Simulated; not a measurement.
A crystal relaxed with r2SCAN in a PAW code has space group R32:H (No. 155) and a = 7.956 Å, c = 7.849 Å.

```csv
atom,site,x,y,z
Si,9e,0.2153,0.0000,0.5000
Xx,9e,0.8096,0.0000,0.5000
Xx,9d,0.6667,0.6673,0.3333
```

The r2SCAN gap is indirect, 6.35 eV (P₂–Γ (0.48 of the way from P₂) to Γ), below the direct gap of 6.37 eV at Γ. Least and direct gap differ so little that the kind isn't settled. HSE06 gives an indirect gap of 7.46 eV, from P₂–Γ (0.48 of the way from P₂) to Γ; the least direct gap is 7.47 eV at Γ. Least and direct gap differ so little that the kind isn't settled. With PBE the valence top lies at P₂–Γ (0.50 of the way from P₂) and the conduction bottom at Γ, 5.70 eV higher; the smallest vertical gap, at Γ, is 5.73 eV. Meshes: r2SCAN 6×6×6, HSE06 4×4×4, PBE 6×6×6. r2SCAN's ε∞ is 2.0 along x and y, 2.1 along z.

Q: Which element is Xx?
A. O
B. Te
C. Se
D. S

A: A. Xx is O: SiO2 (R32) from a database of computed structures. Si has 4 O at 1.61–1.62 Å; O has 2 Si at 1.62 Å; O has 2 Si at 1.61 Å.

No spin polarisation and no zero-point or thermal motion.

Where an edge lies off the special points, it is a point of the mesh or the k point where a search put PBE's edge or least direct gap, reused for the other functionals, whose own edges may lie a little apart; PBE's own value is read along its path and can be a few hundredths of an eV high.

The meshes of the hybrids are coarse, so their gaps aren't converged to the digits shown.

Timing: 7 timed runs behind this (inputs of 9 atoms) took 5 to 67 s of wall time each (median 16 s), on 4 threads of Intel Xeon 6975P-C (Granite Rapids). For example: PBE band structure, 5 s; r2SCAN single point, 5.2 s; PBE relaxation, 7.9 s; r2SCAN relaxation, 16 s; HSE06 single point, 67 s. Each time covers all that its run computed. The hosts were shared with other jobs. The program was a development build.
